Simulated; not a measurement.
Relativity in Ge

```yaml
crystal:
  lattice:
    - [0.00000, 2.83743, 2.83743]
    - [2.83743, 0.00000, 2.83743]
    - [2.83743, 2.83743, 0.00000]
  atoms:
    - { symbol: Ge, position: [0.00000, 0.00000, 0.00000] }
    - { symbol: Ge, position: [0.25000, 0.25000, 0.25000] }
```

Atoms are numbered in the order listed.

Structure from Materials Project entry mp-32 (possibly hypothetical), not relaxed further.

One fixed cell is solved with r²SCAN by full-potential LAPW under different relativistic treatments. Pressure is positive in compression.

The runs use a Γ-centred 11×11×11 k mesh, Fermi–Dirac smearing of 0.05 eV, basis error target 1 meV/atom, no spin polarisation.

Gaps under 0.4 eV may close at points that the mesh misses.

```
                                             setting  P (GPa)  gap on the k mesh (eV)
                                 scalar-relativistic     0.06                    0.36
                                    non-relativistic        ?                       ?
                   scalar-relativistic, point nuclei     0.06                    0.36
scalar-relativistic, inner shells corrected to Dirac     0.06                    0.36
```

Task: Give the missing entry: row "non-relativistic", column "P (GPa)".

Result: 0.61.

Task: Fill in "gap on the k mesh (eV)" for the row "non-relativistic".

Result: 0.80.

Timing: 4 timed runs behind this (inputs of 2 atoms) needed 18 to 26 s of wall time each, on one thread (processor not recorded). The program was a development build.
